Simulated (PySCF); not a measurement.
**C6H7N: electronic structure in real space**

Aim: take C6H7N and localise its valence orbitals and analyse its density (charges, bond critical points, surface potential).

Program: PySCF 2.14.0. Level of theory: levels as typed in each script, gas phase, geometry from GFN2-xTB. These are calculated values, not measurements.

## Step 1: Where the work starts

SMILES `Nc1ccccc1`, 14 atoms, charge 0, spin multiplicity 1.

Bond lengths: N1–C2 1.382 Å, N1–H8 1.007 Å, N1–H9 1.007 Å, C2–C3 1.395 Å, C2–C7 1.395 Å, C3–C4 1.381 Å, C3–H10 1.081 Å, C4–C5 1.385 Å, C4–H11 1.081 Å, C5–C6 1.385 Å, C5–H12 1.080 Å, C6–C7 1.381 Å, C6–H13 1.081 Å, C7–H14 1.081 Å. Angles: C2–N1–H8 116.3°, C2–N1–H9 116.2°, H8–N1–H9 114.5°, N1–C2–C3 120.6°, N1–C2–C7 120.6°, C3–C2–C7 118.8°, C2–C3–C4 120.4°, C2–C3–H10 119.2°, C4–C3–H10 120.3°, C3–C4–C5 120.5°, C3–C4–H11 119.5°, C5–C4–H11 120.0°, C4–C5–C6 119.4°, C4–C5–H12 120.3°, C6–C5–H12 120.3°, C5–C6–C7 120.5°, C5–C6–H13 120.0°, C7–C6–H13 119.5° and more.

Coordinates:

| atom | x (Å) | y (Å) | z (Å) |
| --- | --- | --- | --- |
| N1 | -2.3094 | -0.0001 | 0.0722 |
| C2 | -0.9297 | 0.0001 | -0.0008 |
| C3 | -0.2192 | -1.2004 | -0.0021 |
| C4 | 1.1617 | -1.1958 | -0.0013 |
| C5 | 1.8606 | -0.0001 | -0.0013 |
| C6 | 1.1618 | 1.1957 | -0.0013 |
| C7 | -0.2190 | 1.2005 | -0.0021 |
| H8 | -2.7709 | -0.8467 | -0.2180 |
| H9 | -2.7708 | 0.8470 | -0.2180 |
| H10 | -0.7621 | -2.1354 | -0.0025 |
| H11 | 1.6970 | -2.1344 | -0.0039 |
| H12 | 2.9402 | -0.0001 | -0.0029 |
| H13 | 1.6973 | 2.1342 | -0.0039 |
| H14 | -0.7618 | 2.1356 | -0.0025 |

## Step 2: Localised orbitals (r2SCAN/aug-cc-pvdz)

input.py

```python
import numpy as np
from pyscf import gto, scf, dft, lo
from pyscf.data.elements import chemcore

def solve(mol, dm0=None, hcore=None):
    mf = (dft.UKS if mol.spin else dft.RKS)(mol, xc='r2scan')
    mf.grids.level = 3
    mf = mf.density_fit(auxbasis='def2-universal-jkfit')
    mf.conv_tol, mf.max_cycle = 1e-8, 80
    if hcore is not None:
        mf.get_hcore = lambda *args: hcore
    mf.kernel(dm0)
    if not mf.converged:
        mf = mf.newton().run(mf.mo_coeff, mf.mo_occ, max_cycle=30)
    assert mf.converged, 'SCF not converged'
    return mf

mol = gto.M(atom='''
N     -2.30940    -0.00006     0.07223
C     -0.92974     0.00015    -0.00083
C     -0.21915    -1.20043    -0.00211
C      1.16165    -1.19582    -0.00132
C      1.86065    -0.00007    -0.00128
C      1.16178     1.19573    -0.00131
C     -0.21902     1.20049    -0.00211
H     -2.77093    -0.84666    -0.21804
H     -2.77084     0.84700    -0.21803
H     -0.76207    -2.13544    -0.00247
H      1.69704    -2.13440    -0.00394
H      2.94016    -0.00012    -0.00294
H      1.69727     2.13424    -0.00393
H     -0.76183     2.13556    -0.00246
''', basis='aug-cc-pvdz', charge=0, spin=0, verbose=4)
mf = solve(mol)
occ_all = mf.mo_coeff[:, mf.mo_occ > 0]
occ = occ_all[:, chemcore(mol):]
loc = lo.ibo.ibo(mol, occ, iaos=lo.iao.iao(mol, occ_all))
fock, s = mf.get_fock(), mf.get_ovlp()
ortho = lo.orth_ao(mol, 'meta_lowdin')
ortho = lo.vec_lowdin(lo.iao.iao(mol, occ_all), s)
labels = lo.iao.reference_mol(mol).ao_labels(fmt=None)
vir = lo.vvo.livvo(mol, occ_all, mf.mo_coeff[:, mf.mo_occ == 0])
both = np.hstack([loc, vir])
p = (ortho.T @ s @ both) ** 2
pop = np.array([p[[l[0] == a for l in labels]].sum(0) for a in range(mol.natm)])
spd = np.array([[p[[l[0] == a and l[2][-1] == k for l in labels]].sum(0) for k in 'spd'] for a in range(mol.natm)])
eps = np.einsum('pi,pq,qi->i', both, fock, both)
for i in np.argsort(eps):
    top = np.argsort(-pop[:, i])[:3]
    print('%3d %s %9.4f Eh ' % (i + 1, 'occ' if i < loc.shape[1] else 'vir', eps[i]), '  '.join('%s%d %.3f' % (mol.atom_symbol(a), a + 1, pop[a, i]) for a in top))
np.savez('result.npz', c=both, nocc=loc.shape[1], pop=pop, spd=spd, eps=eps, e=mf.e_tot)
```

On the command line:

```bash
OMP_NUM_THREADS=1 python input.py
```

## Step 4: Density, bond paths and surface potential (PBE0/def2-svpd)

input.py

```python
import numpy as np
from pyscf import gto, scf, dft
from pyscf.scf import atom_ks, atom_hf
from scipy.linalg import block_diag

def solve(mol, dm0=None, hcore=None):
    mf = (dft.UKS if mol.spin else dft.RKS)(mol, xc='pbe0')
    mf.grids.level = 3
    mf = mf.density_fit(auxbasis='def2-universal-jkfit')
    mf.conv_tol, mf.max_cycle = 1e-8, 80
    if hcore is not None:
        mf.get_hcore = lambda *args: hcore
    mf.kernel(dm0)
    if not mf.converged:
        mf = mf.newton().run(mf.mo_coeff, mf.mo_occ, max_cycle=30)
    assert mf.converged, 'SCF not converged'
    return mf

mol = gto.M(atom='''
N     -2.30940    -0.00006     0.07223
C     -0.92974     0.00015    -0.00083
C     -0.21915    -1.20043    -0.00211
C      1.16165    -1.19582    -0.00132
C      1.86065    -0.00007    -0.00128
C      1.16178     1.19573    -0.00131
C     -0.21902     1.20049    -0.00211
H     -2.77093    -0.84666    -0.21804
H     -2.77084     0.84700    -0.21803
H     -0.76207    -2.13544    -0.00247
H      1.69704    -2.13440    -0.00394
H      2.94016    -0.00012    -0.00294
H      1.69727     2.13424    -0.00393
H     -0.76183     2.13556    -0.00246
''', basis='def2-svpd', charge=0, spin=0, verbose=4)
mf = solve(mol)
mf.analyze()
# spherically averaged free atoms, for the promolecule
atm = atom_ks.get_atm_nrks(mol, xc='pbe0')
pro = block_diag(*[(atm[a[0]][2] * atm[a[0]][3]) @ atm[a[0]][2].T for a in mol._atom])
np.savez('result.npz', e=mf.e_tot, c=mf.mo_coeff, occ=mf.mo_occ, eps=mf.mo_energy, pro=pro, dip=mf.dip_moment(verbose=0), s2=mf.spin_square()[0])
```

(Steps that only read results are left out.)

Q: Predict the outcome of this session. Wanted: dipole moment; HOMO, LUMO.

**Answer**, as computed:

| quantity | value |
| --- | --- |
| localised occupied orbitals above −45 eV (r2SCAN/aug-cc-pvdz) | 18 |
| dipole moment (PBE0/def2-svpd) | 1.67 D |
| HOMO, LUMO (PBE0/def2-svpd) | -5.92, -0.06 eV |

At PBE0/def2-svpd: The highest Hirshfeld charge is on H8 and H9 (+0.12 e), the lowest on N1 (−0.18 e). Against the measured dipole moment of C6H7N, 1.53 D (NIST CCCBDB Release 22 (SRD 101), experimental dipoles), the calculated 1.67 D is off by +0.14 D. The geometry is from GFN2-xTB, and vibration is left out. All values hold at the given geometry, in the gas phase.

**Sources of the measured values.**

From NIST CCCBDB Release 22 (SRD 101), experimental dipoles, for the gas of C6H7N: dipole moment 1.53 D.

Time and hardware: of two timed runs behind this (inputs of 14 atoms), the shorter took 14 s of wall time and the longer 49 s, on one thread of AMD EPYC 9R45 (Zen 5). The hosts were shared with other jobs.
